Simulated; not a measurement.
All numbers below come from DFT PBE, scalar-relativistic, plane waves, PAW. Settings: cutoff 420 eV, Γ-centred meshes no coarser than 0.19 Å⁻¹ for metals and 0.3 Å⁻¹ for insulators (2π included), Gaussian smearing.

These are static lattice energies at zero pressure. Larger cells and other orderings weren't all tried, so the list isn't exhaustive. The k mesh leaves about 4 meV/atom of noise in metals. Weakly bound directions are ill-defined at this level, which has no dispersion term (HfTe2 P-3m1, HfTe2 P6_3/mmc). Spin–orbit coupling is left out. No run is spin-polarised.

3 distinct structures were compared, and 2 of them are shown here.

(1) Order these relaxed structures of HfTe₂ by energy, lowest first, with the energy over the lowest of them.
A.

```xyz
6
Lattice="3.9151 0.0000 0.0000 -1.9575 3.3906 0.0000 0.0000 0.0000 15.3395" Properties=species:S:1:pos:R:3 pbc="T T T"
Hf    0.0000    2.2604    3.8349
Hf    1.9575    1.1302   11.5046
Te    0.0000    2.2604    9.6550
Te    1.9575    1.1302    1.9852
Te    0.0000    2.2604   13.3543
Te    1.9575    1.1302    5.6845
```

B.

```xyz
3
Lattice="3.9761 0.0000 0.0000 -1.9880 3.4434 0.0000 0.0000 0.0000 7.1965" Properties=species:S:1:pos:R:3 pbc="T T T"
Hf    0.0000    0.0000    0.0000
Te    0.0000    2.2956    1.7724
Te    1.9880    1.1478    5.4241
```

Answers

(1) B (0 meV/atom), A (130 meV/atom).

Run times: 5 of the runs behind this (PBE cell relaxation; inputs of 2 to 6 atoms) took 14 s to 9.8 min of wall time each (median 3 min), on 1 to 8 threads of Arm Neoverse N1 or Intel Xeon at 2.7 GHz (where recorded). Launch command of the longest: `dft run input.yaml --threads 1 --pin off --max-ram 2560MiB --backend cpu --events-out ev --progress --plain --runs-dir out`. Some hosts were shared with other jobs. The program was a development build.
